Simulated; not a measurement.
The system is Tc.

```
Tc
1.0
     2.74000    0.00000    0.00000
    -1.37000    2.37291    0.00000
     0.00000    0.00000    4.39800
Tc
2
Direct
  0.66667 0.33333 0.75000
  0.33333 0.66667 0.25000
```

Base run:

```yaml
Program: an electronic-structure code
Functional: PBEsol
Potentials_or_basis: all-electron LAPW, scalar-relativistic
Cutoff: 261 eV (chosen from the basis error)
Basis_error_allowed: 0.001 eV/atom
k_mesh: 11 × 11 × 6
Occupations: fermi-dirac, width 0.05 eV
Spin: no spin polarisation
```

Its results: pressure -6.6 GPa.

Q: After a change of settings the same cell gave: pressure -2.1 GPa. Which change was it?
A. functional from PBEsol to LDA
B. functional from PBEsol to PBE
C. functional from PBEsol to r2SCAN

A: C.

Timing: 4 timed runs behind this (inputs of 2 atoms) took 28 to 36 s of wall time each, on one thread of Arm Neoverse V2. The hosts were shared with other jobs. The program was a development build.
